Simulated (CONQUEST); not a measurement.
# TiAu under changes of volume

One of the cells (16.869 Å³/atom); the others are scaled copies at fixed shape and fractional positions:

```xyz
4
Lattice="2.9552 0.0000 0.0000 0.0000 4.6151 0.0000 0.0000 0.0000 4.9475" Properties=species:S:1:pos:R:3 pbc="T T T"
Au    1.4776    3.4613    1.6035
Au    1.4776    1.1538    3.3440
Ti    0.0000    3.4613    4.0579
Ti    0.0000    1.1538    0.8896
```

The cell is a database's computed one.

* Program: CONQUEST 1.3
* Functional: PBEsol
* Potentials or basis: PseudoDojo NC PBEsol, DZP, grid of 32 × 60 × 60 points
* k mesh: 9 × 6 × 6
* Occupations: fermi-dirac, width 0.05 eV
* Spin: no spin polarisation

```tsv
volume (Å³/atom)	energy over the lowest point (meV/atom)	pressure (GPa)	largest force (eV/Å)
15.857	?	?	?
16.194	0.00	1.2	0.300
16.532	1.15	-2.0	0.320
16.869	8.81	-5.0	0.348
17.206	22.42	-7.7	0.368
17.544	41.08	-9.9	0.379
17.881	64.29	-12.0	0.386
```

Question: What does the run at 15.857 Å³/atom give?

Answer: Energy over the lowest point 6.46 meV/atom; pressure 5.1 GPa; largest force 0.258 eV/Å.

Worked out: A Birch-Murnaghan fit of order 3 (a polynomial in V^(-2/3)) to the other rows has its minimum at 16.31 Å³/atom with B0 = V·E''(V) = 164 GPa and B' = 5.0 at fixed shape and positions, which overstates the stiffness. It gives 6.36 meV/atom at 15.857 Å³/atom, against the run's 6.46, and -dE/dV = 4.9 GPa, against 5.1.

Energies are extrapolated to zero smearing.

Caveats: the basis of atomic orbitals isn't converged, which shifts pressures, moduli and gaps.

Timing: 7 timed runs behind this (PBEsol equation of state) took 4.2 to 7.2 min of wall time each (median 5.9 min), on one thread of AMD EPYC 7R43 (Zen 3). Launch command: `OMP_NUM_THREADS=1 Conquest`. The hosts were shared with other jobs, which can slow a run.
